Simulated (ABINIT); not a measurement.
Runs of ABINIT 10.8.3 (patched build) on HfTe2. The structure is trigonal, space group P-3m1 (No. 164). The conventional cell has a = 3.992 Å, b = 3.992 Å, c = 7.032 Å, α = 90.00°, β = 90.00°, γ = 120.00°. Hf (site symmetry -3m) has 6 Te at 2.89 Å as nearest neighbours. Te (site symmetry 3m) has 3 Hf at 2.89 Å as nearest neighbours. The cell is a database's computed one.

| task | level | potentials or basis | k mesh | cutoff (eV) | fine-grid cutoff | mesh quality | gap on the mesh (eV) | largest force (eV/Å) |
| --- | --- | --- | --- | --- | --- | --- | --- | --- |
| band structure | AM05 | JTH PAW PBE v2.0 | 8 × 8 × 4 | 463 | 925.187 eV | not flagged | none | 0.08 |
| single point | PBEsol | JTH PAW PBE v2.0 | 6 × 6 × 3 | 463 | 925.187 eV | not flagged | none | 0.01 |
| band structure | rPW86PBE | JTH PAW PBE v2.0 | 8 × 8 × 4 | 463 | 925.187 eV | not flagged | none | 0.51 |
| band structure | PW91 | JTH PAW PBE v2.0 | 8 × 8 × 4 | 463 | 925.187 eV | not flagged | none | 0.18 |
| single point | PBEsol | JTH PAW PBE v2.0 | 5 × 5 × 2 | 463 | 925.187 eV | coarse | none | 0.01 |
| band structure | SOGGA | JTH PAW PBE v2.0 | 8 × 8 × 4 | 463 | 925.187 eV | not flagged | none | (a) |
| band structure | revPBE | JTH PAW PBE v2.0 | 8 × 8 × 4 | 463 | 925.187 eV | not flagged | none | 0.27 |
| band structure | WC | JTH PAW PBE v2.0 | 8 × 8 × 4 | 463 | 925.187 eV | not flagged | none | (b) |
| band structure | BP86 | JTH PAW PBE v2.0 | 8 × 8 × 4 | 463 | 925.187 eV | not flagged | none | 0.18 |
| single point | LDA | JTH PAW LDA v2.0 | 5 × 5 × 2 | 463 | 925.187 eV | coarse | none | 0.21 |
| single point | PBEsol | JTH PAW PBE v2.0 | 10 × 10 × 5 | 463 | 925.187 eV | not flagged | none | 0.01 |

Alike in all rows: no spin polarisation; cell as given; smearing fermi-dirac 0.05 eV.

Estimate the missing entries.

(a) 0.03; (b) 0.02.

Caveats: some runs use coarse meshes; the PAW data sets were made with another functional, which shifts forces and pressure a little (some runs); spin-orbit coupling is left out, which moves the levels of the heavy elements (some runs).

A k mesh can miss the band edges, and the runs leave out spin-orbit coupling on Hf, Te.

A gap of «none» marks a metal or a gap under the smearing width.

Runs at the PBE level aren't shown here.

Timing: 11 timed runs behind this (inputs of 3 atoms) needed 13 s to 2.5 min of wall time each (median 97 s), on one thread of Arm Neoverse V1 or Arm Neoverse V2. Of these: LDA single point, 13 s; revPBE band structure, 91 s; BP86 band structure, 97 s; SOGGA band structure, 1.9 min; AM05 band structure, 2 min; rPW86PBE band structure, 2.5 min. Launch command: `abinit run.abi > log 2>&1`. This isn't a like-for-like benchmark. The hosts were shared, so the times are rough.
